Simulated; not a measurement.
**BeI2: consecutive steps of a trajectory**

Method: DFT PBE+D3(BJ), scalar-relativistic, plane waves, PAW. Cutoff 420 eV, shifted (0.5, 0.0, 0.0 steps) 2×1×1 k-points, Fermi–Dirac smearing of 0.02 eV. The mesh is coarse. No spin polarisation.

18 atoms, starting at 1.00 times the perfect crystal's volume (space group Ibam, the cell as given, not relaxed at this level); constant energy, velocities drawn at 200 K, fixed cell; 30 steps of 6 fs. The run is short and not equilibrated. The time step is too long for these atoms, so the motion is inaccurate.

Positions in Å, velocities in 0.01 Å/fs, forces in eV/Å; dE is the potential energy from the first frame shown.

```xyz
18
Lattice="3.0125 5.6580 3.0175 6.0250 0.0000 -6.0350 -9.0375 5.6580 -3.0175" Properties=species:S:1:pos:R:3:v100:R:3:forces:R:3 pbc="T T T" time_fs=60.00 dE_eV=0.0000 T_K=64
Be   -2.9537    5.4714   -1.4544    0.1374   -0.1108   -0.1077    0.0066    0.7997   -0.0356
Be   -3.0523    5.7049   -7.4929    0.0962   -0.2677   -0.2813    0.1953   -0.2572   -0.3802
Be    2.9543    5.6042   -1.4657   -0.2724    0.1575   -0.1078    0.1533    0.5802    0.0280
Be    3.0453    5.6616   -4.4943    0.1410    0.7435   -0.0918    0.0587    0.3274   -0.2625
Be   -3.0566    5.6647   -4.6240    0.4264    0.1682    0.5258    0.4716   -0.1628    0.4385
Be    3.0854    5.6497    1.5217   -0.0497    0.2440    0.2359   -0.3639    0.2256    0.0048
I    -1.7673    6.9621   -3.0145   -0.0800   -0.0251   -0.0268    0.2310   -0.0230   -0.0612
I     1.3722    1.3707    0.0140    0.0023    0.0032    0.0286   -0.2916   -0.2584    0.1380
I     4.3490    7.0524   -2.9468   -0.0328    0.0504    0.0755   -0.2833   -0.3448   -0.0739
I    -4.2660    4.3833   -3.0399    0.0601    0.0133   -0.0065   -0.5764   -0.6772   -0.0346
I    -1.3072    9.9553   -6.0908    0.0675    0.0039   -0.0597    0.1404    0.2567    0.2306
I     1.7084    4.3534   -3.0201    0.0517    0.0662   -0.0112   -0.2265   -0.1883   -0.1658
I    -1.6082    4.2659    0.0399    0.0769   -0.0377    0.0801   -0.1106    0.1216    0.2524
I    -1.7520    4.2341   -6.0640   -0.1227   -0.0981   -0.0880   -0.0729    0.3269   -0.1165
I     4.3051    4.3077   -0.0020   -0.0600    0.0046   -0.0026    0.2037   -0.0328   -0.0302
I    -4.3854    6.9760   -5.9942   -0.0631   -0.0349    0.0040   -0.2608    0.2391   -0.3977
I     1.6282    7.0182    0.0155   -0.0398   -0.0040    0.0342    0.3733   -0.3703    0.0738
I     1.7216    7.0303   -6.1139    0.1060   -0.0082   -0.0400    0.3519   -0.5624    0.3921
18
Lattice="3.0125 5.6580 3.0175 6.0250 0.0000 -6.0350 -9.0375 5.6580 -3.0175" Properties=species:S:1:pos:R:3:v100:R:3:forces:R:3 pbc="T T T" time_fs=66.00 dE_eV=-0.0631 T_K=90
Be   -2.9453    5.4802   -1.4616    0.1433    0.3609   -0.1033    0.0118    0.6689    0.0495
Be   -3.0427    5.6839   -7.5171    0.1846   -0.3899   -0.4645    0.0799   -0.1236   -0.1900
Be    2.9409    5.6249   -1.4716   -0.1518    0.4844   -0.0727    0.2222    0.4378    0.0813
Be    3.0549    5.7125   -4.5048    0.1592    0.8758   -0.2351   -0.0023    0.0846   -0.1837
Be   -3.0219    5.6717   -4.5840    0.6439    0.0737    0.6886    0.2057   -0.1314    0.0684
Be    3.0754    5.6687    1.5359   -0.2538    0.3549    0.1941   -0.2719    0.1197   -0.1352
I    -1.7718    6.9606   -3.0162   -0.0659   -0.0228   -0.0275    0.3892    0.1225    0.0285
I     1.3720    1.3706    0.0159   -0.0100   -0.0076    0.0349   -0.2460   -0.2155    0.1373
I     4.3467    7.0550   -2.9423   -0.0444    0.0367    0.0723   -0.2236   -0.2568   -0.0657
I    -4.2632    4.3832   -3.0404    0.0339   -0.0177   -0.0070   -0.5715   -0.6817    0.0109
I    -1.3030    9.9559   -6.0940    0.0723    0.0144   -0.0494    0.0733    0.2008    0.2192
I     1.7112    4.3572   -3.0210    0.0428    0.0597   -0.0207   -0.1658   -0.0989   -0.2486
I    -1.6037    4.2638    0.0451    0.0706   -0.0301    0.0907   -0.1689    0.2112    0.2125
I    -1.7595    4.2286   -6.0694   -0.1252   -0.0833   -0.0923   -0.0369    0.3211   -0.0703
I     4.3018    4.3080   -0.0022   -0.0532    0.0058   -0.0036    0.0967    0.0881   -0.0155
I    -4.3896    6.9743   -5.9945   -0.0697   -0.0286   -0.0130   -0.0254    0.0358   -0.3489
I     1.6263    7.0175    0.0176   -0.0239   -0.0194    0.0381    0.3271   -0.3061    0.0942
I     1.7284    7.0290   -6.1158    0.1210   -0.0319   -0.0229    0.3065   -0.4768    0.3564
18
Lattice="3.0125 5.6580 3.0175 6.0250 0.0000 -6.0350 -9.0375 5.6580 -3.0175" Properties=species:S:1:pos:R:3:v100:R:3:forces:R:3 pbc="T T T" time_fs=72.00 dE_eV=-0.0937 T_K=103
Be   -2.9365    5.5148   -1.4668    0.1453    0.7007   -0.0505   -0.0053    0.3891    0.1148
Be   -3.0301    5.6581   -7.5487    0.1985   -0.4176   -0.5165   -0.0365    0.0374    0.0281
Be    2.9361    5.6624   -1.4744   -0.0026    0.6860   -0.0260    0.2423    0.1899    0.0643
Be    3.0644    5.7667   -4.5225    0.1461    0.8366   -0.3141   -0.0382   -0.2067   -0.0622
Be   -2.9793    5.6736   -4.5414    0.6650   -0.0197    0.6006   -0.1401   -0.1595   -0.3426
Be    3.0550    5.6923    1.5450   -0.3837    0.3940    0.0719   -0.1325    0.0017   -0.2452
I    -1.7752    6.9594   -3.0178   -0.0431   -0.0121   -0.0236    0.6082    0.3484    0.1430
I     1.3710    1.3698    0.0182   -0.0203   -0.0166    0.0407   -0.2063   -0.1758    0.1157
I     4.3437    7.0568   -2.9381   -0.0526    0.0276    0.0693   -0.1399   -0.1396   -0.0673
I    -4.2619    4.3812   -3.0408    0.0095   -0.0474   -0.0046   -0.4993   -0.6217    0.0962
I    -1.2985    9.9570   -6.0967    0.0737    0.0218   -0.0401   -0.0150    0.1246    0.1884
I     1.7135    4.3606   -3.0226    0.0375    0.0585   -0.0326   -0.0648    0.0452   -0.2746
I    -1.5997    4.2623    0.0508    0.0611   -0.0175    0.0987   -0.2479    0.3388    0.1380
I    -1.7670    4.2241   -6.0750   -0.1256   -0.0692   -0.0944    0.0184    0.2980   -0.0249
I     4.2987    4.3084   -0.0024   -0.0513    0.0128   -0.0039   -0.0145    0.2190    0.0037
I    -4.3938    6.9726   -5.9957   -0.0652   -0.0316   -0.0277    0.2198   -0.1641   -0.2967
I     1.6253    7.0159    0.0200   -0.0109   -0.0309    0.0429    0.2425   -0.1985    0.1187
I     1.7361    7.0264   -6.1167    0.1328   -0.0503   -0.0079    0.2091   -0.3265    0.3027
18
Lattice="3.0125 5.6580 3.0175 6.0250 0.0000 -6.0350 -9.0375 5.6580 -3.0175" Properties=species:S:1:pos:R:3:v100:R:3:forces:R:3 pbc="T T T" time_fs=78.00 dE_eV=-0.0618 T_K=90
Be   -2.9279    5.5643   -1.4676    0.1312    0.8366    0.0303   -0.0388    0.0340    0.1368
Be   -3.0189    5.6338   -7.5791    0.1501   -0.3465   -0.4399   -0.1144    0.1839    0.2104
Be    2.9406    5.7072   -1.4747    0.1439    0.7150   -0.0022    0.2138   -0.0997    0.0098
Be    3.0724    5.8129   -4.5425    0.1241    0.6161   -0.3087   -0.0305   -0.4800    0.0790
Be   -2.9421    5.6693   -4.5119    0.4767   -0.1441    0.2855   -0.4461   -0.2277   -0.6383
Be    3.0294    5.7160    1.5446   -0.4182    0.3605   -0.0955    0.0254   -0.1058   -0.2759
I    -1.7770    6.9591   -3.0191   -0.0107    0.0091   -0.0154    0.8135    0.5779    0.2164
I     1.3695    1.3686    0.0208   -0.0292   -0.0240    0.0450   -0.1860   -0.1515    0.0754
I     4.3404    7.0583   -2.9340   -0.0568    0.0241    0.0657   -0.0432   -0.0147   -0.0902
I    -4.2620    4.3775   -3.0409   -0.0106   -0.0733    0.0019   -0.3823   -0.5132    0.1875
I    -1.2941    9.9585   -6.0989    0.0709    0.0257   -0.0326   -0.1064    0.0459    0.1414
I     1.7157    4.3642   -3.0249    0.0369    0.0640   -0.0446    0.0366    0.1962   -0.2524
I    -1.5964    4.2617    0.0569    0.0481    0.0009    0.1032   -0.3183    0.4681    0.0596
I    -1.7745    4.2203   -6.0807   -0.1233   -0.0564   -0.0948    0.0820    0.2618    0.0089
I     4.2956    4.3095   -0.0027   -0.0539    0.0253   -0.0035   -0.0984    0.3262    0.0157
I    -4.3974    6.9705   -5.9978   -0.0512   -0.0421   -0.0404    0.3961   -0.2986   -0.2607
I     1.6250    7.0137    0.0228   -0.0024   -0.0370    0.0486    0.1310   -0.0659    0.1301
I     1.7444    7.0230   -6.1167    0.1390   -0.0608    0.0047    0.0660   -0.1370    0.2466
18
Lattice="3.0125 5.6580 3.0175 6.0250 0.0000 -6.0350 -9.0375 5.6580 -3.0175" Properties=species:S:1:pos:R:3:v100:R:3:forces:R:3 pbc="T T T" time_fs=84.00 dE_eV=-0.0111 T_K=69
Be   -2.9207    5.6152   -1.4632    0.0999    0.7518    0.1068   -0.0586   -0.2981    0.1012
Be   -3.0121    5.6165   -7.6015    0.0650   -0.1944   -0.2705   -0.1503    0.2898    0.3171
Be    2.9534    5.7482   -1.4746    0.2588    0.5690   -0.0083    0.1439   -0.3548   -0.0286
Be    3.0793    5.8406   -4.5595    0.1144    0.2456   -0.2167    0.0004   -0.6735    0.2076
Be   -2.9221    5.6563   -4.5071    0.1406   -0.2871   -0.1407   -0.6007   -0.2175   -0.6885
Be    3.0048    5.7355    1.5335   -0.3536    0.2630   -0.2526    0.1756   -0.1977   -0.2133
I    -1.7765    6.9605   -3.0197    0.0283    0.0378   -0.0066    0.8979    0.6821    0.1679
I     1.3675    1.3670    0.0236   -0.0377   -0.0308    0.0473   -0.1870   -0.1448    0.0255
I     4.3369    7.0597   -2.9302   -0.0566    0.0260    0.0604    0.0549    0.0986   -0.1405
I    -4.2632    4.3724   -3.0405   -0.0253   -0.0941    0.0121   -0.2629   -0.3955    0.2591
I    -1.2900    9.9601   -6.1006    0.0644    0.0264   -0.0273   -0.1789   -0.0138    0.0899
I     1.7180    4.3683   -3.0279    0.0402    0.0755   -0.0552    0.1114    0.3109   -0.2109
I    -1.5939    4.2624    0.0632    0.0327    0.0244    0.1045   -0.3595    0.5626   -0.0019
I    -1.7818    4.2173   -6.0864   -0.1180   -0.0457   -0.0942    0.1497    0.2094    0.0184
I     4.2922    4.3115   -0.0029   -0.0594    0.0417   -0.0027   -0.1413    0.3922    0.0157
I    -4.3999    6.9676   -6.0006   -0.0311   -0.0572   -0.0519    0.4835   -0.3636   -0.2432
I     1.6250    7.0114    0.0259    0.0010   -0.0370    0.0540    0.0153    0.0647    0.1061
I     1.7528    7.0191   -6.1161    0.1384   -0.0628    0.0153   -0.0935    0.0489    0.2184
18
Lattice="3.0125 5.6580 3.0175 6.0250 0.0000 -6.0350 -9.0375 5.6580 -3.0175" Properties=species:S:1:pos:R:3:v100:R:3:forces:R:3 pbc="T T T" time_fs=90.00 dE_eV=-0.0002 T_K=64
Be   -2.9159    5.6545   -1.4548    0.0666    0.4895    0.1414   -0.0451   -0.5186    0.0066
Be   -3.0111    5.6104   -7.6116   -0.0342    0.0068   -0.0616   -0.1588    0.3368    0.3334
Be    2.9717    5.7755   -1.4757    0.3182    0.2907   -0.0241    0.0413   -0.5119   -0.0206
Be    3.0862    5.8424   -4.5685    0.1180   -0.2070   -0.0597    0.0107   -0.7357    0.2813
Be   -2.9252    5.6348   -4.5288   -0.2366   -0.3808   -0.5143   -0.5737   -0.0742   -0.4748
Be    2.9869    5.7475    1.5143   -0.2048    0.1137   -0.3470    0.2878   -0.2671   -0.0808
I    -1.7736    6.9637   -3.0199    0.0675    0.0671   -0.0028    0.8184    0.6003    0.0021
I     1.3650    1.3649    0.0265   -0.0465   -0.0375    0.0474   -0.1989   -0.1481   -0.0222
I     4.3336    7.0614   -2.9268   -0.0521    0.0324    0.0525    0.1401    0.1827   -0.2079
I    -4.2651    4.3662   -3.0395   -0.0353   -0.1100    0.0248   -0.1717   -0.3016    0.2993
I    -1.2864    9.9617   -6.1021    0.0554    0.0252   -0.0241   -0.2154   -0.0397    0.0512
I     1.7205    4.3732   -3.0315    0.0462    0.0909   -0.0639    0.1494    0.3628   -0.1690
I    -1.5925    4.2646    0.0694    0.0162    0.0508    0.1035   -0.3611    0.5951   -0.0415
I    -1.7887    4.2149   -6.0920   -0.1096   -0.0377   -0.0938    0.2182    0.1408   -0.0031
I     4.2885    4.3145   -0.0030   -0.0657    0.0599   -0.0023   -0.1379    0.4070    0.0048
I    -4.4011    6.9636   -6.0040   -0.0090   -0.0739   -0.0630    0.4869   -0.3697   -0.2414
I     1.6251    7.0093    0.0292   -0.0004   -0.0318    0.0573   -0.0736    0.1635    0.0380
I     1.7610    7.0154   -6.1149    0.1313   -0.0577    0.0258   -0.2165    0.1776    0.2447
18
Lattice="3.0125 5.6580 3.0175 6.0250 0.0000 -6.0350 -9.0375 5.6580 -3.0175" Properties=species:S:1:pos:R:3:v100:R:3:forces:R:3 pbc="T T T" time_fs=96.00 dE_eV=-0.0426 T_K=83
Be   -2.9128    5.6739   -1.4462    0.0473    0.1366    0.1057   -0.0148   -0.5803   -0.1178
Be   -3.0162    5.6173   -7.6088   -0.1325    0.2150    0.1314   -0.1471    0.3114    0.2674
Be    2.9916    5.7831   -1.4775    0.3083   -0.0449   -0.0248   -0.0722   -0.5331    0.0184
Be    3.0934    5.8158   -4.5667    0.1135   -0.6474    0.1190   -0.0247   -0.6354    0.2749
Be   -2.9505    5.6106   -4.5688   -0.5569   -0.3686   -0.7041   -0.4234    0.1122   -0.1163
Be    2.9802    5.7492    1.4919   -0.0071   -0.0654   -0.3493    0.3278   -0.2907    0.0737
I    -1.7684    6.9685   -3.0200    0.1006    0.0899   -0.0068    0.6347    0.4003   -0.1796
I     1.3620    1.3625    0.0293   -0.0558   -0.0443    0.0456   -0.2077   -0.1512   -0.0590
I     4.3306    7.0636   -2.9239   -0.0445    0.0416    0.0416    0.1912    0.2168   -0.2684
I    -4.2674    4.3592   -3.0376   -0.0418   -0.1223    0.0387   -0.1154   -0.2412    0.3076
I    -1.2834    9.9631   -6.1035    0.0456    0.0236   -0.0221   -0.2137   -0.0313    0.0383
I     1.7235    4.3792   -3.0356    0.0529    0.1069   -0.0706    0.1451    0.3402   -0.1266
I    -1.5920    4.2685    0.0756    0.0007    0.0770    0.1010   -0.3189    0.5520   -0.0687
I    -1.7950    4.2128   -6.0977   -0.0984   -0.0328   -0.0949    0.2755    0.0737   -0.0452
I     4.2843    4.3187   -0.0031   -0.0708    0.0774   -0.0025   -0.0846    0.3614   -0.0131
I    -4.4010    6.9587   -6.0081    0.0115   -0.0896   -0.0742    0.4103   -0.3168   -0.2522
I     1.6250    7.0076    0.0327   -0.0045   -0.0234    0.0569   -0.1076    0.2054   -0.0518
I     1.7685    7.0122   -6.1130    0.1206   -0.0489    0.0387   -0.2545    0.2065    0.3185
```

**Question.** What is the next frame?

**Answer.**
```xyz
18
Lattice="3.0125 5.6580 3.0175 6.0250 0.0000 -6.0350 -9.0375 5.6580 -3.0175" Properties=species:S:1:pos:R:3:v100:R:3:forces:R:3 pbc="T T T" time_fs=102.00 dE_eV=-0.1088 T_K=112
Be   -2.9102    5.6709   -1.4421    0.0412   -0.2050   -0.0018   -0.0044   -0.4834   -0.2170
Be   -3.0270    5.6362   -7.5958   -0.2137    0.3823    0.2632   -0.1058    0.2094    0.1429
Be    3.0087    5.7701   -1.4787    0.2322   -0.3474   -0.0042   -0.1648   -0.4086    0.0455
Be    3.0998    5.7647   -4.5542    0.0793   -0.9720    0.2713   -0.0819   -0.3752    0.1994
Be   -2.9920    5.5906   -4.6133   -0.7578   -0.2641   -0.6657   -0.2021    0.2130    0.2358
Be    2.9861    5.7397    1.4723    0.1848   -0.2355   -0.2602    0.2695   -0.2389    0.2036
I    -1.7615    6.9745   -3.0207    0.1249    0.1032   -0.0176    0.4307    0.1829   -0.2947
I     1.3583    1.3596    0.0320   -0.0652   -0.0511    0.0424   -0.2043   -0.1470   -0.0814
I     4.3282    7.0664   -2.9218   -0.0359    0.0507    0.0287    0.1882    0.1825   -0.2975
I    -4.2701    4.3515   -3.0348   -0.0465   -0.1326    0.0523   -0.0897   -0.2103    0.2903
I    -1.2809    9.9645   -6.1048    0.0365    0.0228   -0.0200   -0.1865   -0.0016    0.0524
I     1.7269    4.3861   -3.0400    0.0582    0.1201   -0.0751    0.0868    0.2383   -0.0704
I    -1.5924    4.2739    0.0816   -0.0119    0.0995    0.0972   -0.2339    0.4365   -0.0984
I    -1.8005    4.2109   -6.1034   -0.0854   -0.0301   -0.0977    0.2953    0.0434   -0.0778
I     4.2800    4.3238   -0.0033   -0.0722    0.0913   -0.0035    0.0215    0.2487   -0.0339
I    -4.3997    6.9529   -6.0129    0.0266   -0.1013   -0.0862    0.2537   -0.1955   -0.2700
I     1.6246    7.0065    0.0361   -0.0086   -0.0146    0.0530   -0.0741    0.1778   -0.1226
I     1.7754    7.0096   -6.1103    0.1103   -0.0413    0.0549   -0.1981    0.1282    0.3937
```

Cost: 1 run of about 5.1 core-minutes (earlier runs that led there not counted), on Arm Neoverse V1 (shared hosts).